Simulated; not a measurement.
## What strain does to ZrO2 (I4_1/amd)

ZrO2 (I4_1/amd) from a database structure, relaxed with r2SCAN. Space group I4_1/amd (No. 141), tetragonal; conventional cell a = 4.014 Å, c = 10.695 Å, 14.36 Å³ an atom. Around Zr lie 6 O at 2.07–2.15 Å; around O lie 3 Zr at 2.07–2.15 Å.

The axes x, y and z are those of this cell:
```
CELL_PARAMETERS angstrom
-2.00694 2.00694 5.34754
2.00694 -2.00694 5.34754
2.00694 2.00694 -5.34754
ATOMIC_POSITIONS crystal
Zr 0.00000 0.00000 0.00000
Zr 0.75000 0.25000 0.50000
O 0.79863 0.79863 0.00000
O 0.20137 0.20137 0.00000
O 0.95137 0.45137 0.50000
O 0.54863 0.04863 0.50000
```

Unstrained: PBE gives an indirect gap of 3.943 eV, from M to Γ; the least direct gap is 4.153 eV at Γ–M (0.30 of the way from Γ). The r2SCAN gap is indirect, 4.492 eV (M to Γ), below the direct gap of 4.705 eV at Γ–M (0.30 of the way from Γ). HSE06 gives an indirect gap of 5.548 eV, from M to Γ; the least direct gap is 5.778 eV at Γ–M (0.33 of the way from Γ). Meshes: PBE 10×10×10, r2SCAN 10×10×10, HSE06 6×6×6. Strains are changes of length per length. After each strain the atoms were relaxed again with r2SCAN within the symmetry that the strain leaves, so tilts or polar shifts that break it weren't tested; points keep the names that they have in the unstrained zone. No spin polarisation and no zero-point or thermal motion.

Changes of the least gap in eV (an overlap counts as a negative gap):
```tsv
strain	volume change (%)	space group	PBE	r2SCAN	HSE06	energy rise, r2SCAN (meV/atom)
epitaxial -5.86 % in the xy plane, free normal strain +8.39 %	-3.9	I4_1/amd	+0.612	+0.643	+0.664	82.5
isotropic +1.85 % on every length	+5.7	I4_1/amd	-0.169	-0.185	-0.196	24.4
uniaxial -1.54 % along y	-1.5	Imma	+0.069	+0.074	+0.078	3.7
```

Epitaxial -5.86 % in the xy plane, free normal strain +8.39 %. HSE06: the gap goes from 5.548 to 6.212 eV (+0.664 eV); the edges go from M → Γ to Γ–X (0.53) → Γ. Stress change with r2SCAN, compression positive: xx +15.65, yy +15.65, zz 0.00 GPa.

Isotropic +1.85 % on every length. HSE06: the gap goes from 5.548 to 5.352 eV (-0.196 eV). Stress change with r2SCAN, compression positive: xx -9.48, yy -9.48, zz -8.53 GPa. For HSE06, dE_g/d ln V = -3.6 eV over this step.

Uniaxial -1.54 % along y, other directions held. HSE06: the gap goes from 5.548 to 5.626 eV (+0.078 eV). Stress change with r2SCAN, compression positive: xx +1.76, yy +5.45, zz +2.36 GPa.

Where an edge lies off the special points, it is a point of the mesh or the k point where a search put PBE's edge or least direct gap, reused for the other functionals, whose own edges may lie a little apart.

Wall times with 6 atoms in the input: PBE single point (4 runs), 4.5 to 8.2 s each; r2SCAN single point (4 runs), 11 to 19 s each; HSE06 single point (4 runs), 3.6 to 4 min each. They ran on 4 threads of Arm Neoverse V1. Launch command: `dft run input.yaml --threads 4 --pin off --max-ram 4608MiB --backend cpu --events-out ev --progress --plain --runs-dir out`. The times give a sense of scale, and aren't a controlled comparison. The hosts were shared, and the program was a development build.
